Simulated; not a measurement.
## La₂MgCu₂: reading a single point

```
Cu La Mg
1.0
     7.86240    0.00000    0.00000
     0.00000    7.86240    0.00000
     0.00000    0.00000    3.93383
Cu La Mg
4 4 2
Direct
  0.38050 0.88050 0.00000
  0.11950 0.38050 0.00000
  0.61950 0.11950 0.00000
  0.88050 0.61950 0.00000
  0.17368 0.67368 0.50000
  0.32632 0.17368 0.50000
  0.82632 0.32632 0.50000
  0.67368 0.82632 0.50000
  0.00000 0.00000 0.00000
  0.50000 0.50000 0.00000
```

Single point with PBE, no spin polarisation. Cutoff 420 eV, PAW datasets, 5×5×9 Γ-centred k mesh, fermi-dirac filling (width 0.1 eV).

How is the charge shared?

Bader charges in e: La +1.04, Mg +0.55, Cu -1.32. In the mean La gives up most and Cu takes most.

What do density and ELF say about some of the short contacts?

Cu–Cu at 2.66 Å: least valence density 0.25 e/Å³ and ELF 0.31 there. Cu–La at 3.03 Å: least valence density 0.19 e/Å³ and ELF 0.19 there. Cu–Mg at 3.14 Å: least valence density 0.12 e/Å³ and ELF 0.30 there. These are pseudo-fields; inside the PAW spheres they differ from the all-electron ones.

Is the cell too large or too small?

The pressure is 1.2 GPa (compression positive), so with the atoms held at these fractions the cell would first expand.

What happens at the Fermi level?

It is a metal, with about 9.3 states/eV a cell as the mean within 0.25 eV of the Fermi level, mostly La d (63 %).

Is it stable against the elements?

-0.20 eV an atom against the elements' usual phases (free molecules for gases, crystals otherwise, with no correction for O₂ or N₂), so it is bound against them; other compounds may still compete. Relaxing would lower it.

Origin: a database entry at a rescaled volume. Caveats: f levels without a U or exact exchange are poorly placed.

The run behind this (10 atoms in its input) took 2.9 min of wall time on one thread of Intel Xeon Platinum 8488C (Sapphire Rapids). The command was `dft run input.yaml --threads 1 --pin off --max-ram 2560MiB --backend cpu --events-out ev --progress --plain --runs-dir out`. The host was shared, so the time is rough. The program was a development build.
